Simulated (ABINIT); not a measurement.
InP:

```
CELL_PARAMETERS angstrom
4.16811 0.00000 0.00000
-2.08406 3.60969 0.00000
0.00000 0.00000 6.83999
ATOMIC_POSITIONS crystal
In 0.33333 0.66667 0.00020
In 0.66667 0.33333 0.50020
P 0.33333 0.66667 0.37480
P 0.66667 0.33333 0.87480
```

Measurements of this composition are mostly on another form, of space group No. 216.

Base run:

| Property | Result |
| --- | --- |
| Program | ABINIT 10.8.3 (patched build) |
| Functional | revPBE |
| Potentials or basis | JTH PAW PBE v2.0 |
| Cutoff | 544 eV |
| k mesh | 7 × 7 × 4 |
| Occupations | fermi-dirac, width 0.05 eV |
| Spin | no spin polarisation |

Its results: band gap on the k mesh 0.74 eV, direct.

Task: The run is repeated on the same cell with these changes: functional from revPBE to rPW86PBE. What comes out?

Result: Band gap on the k mesh 0.54 eV, direct.

Caveats: spin-orbit coupling is left out, which moves the levels of the heavy elements.

Wall times with 4 atoms in the input: rPW86PBE band structure, 2.8 min; revPBE band structure, 3.3 min. They ran on one thread of Arm Neoverse V1. Launch command: `abinit run.abi > log 2>&1`. This isn't a like-for-like benchmark. The hosts were shared, so the times are rough.
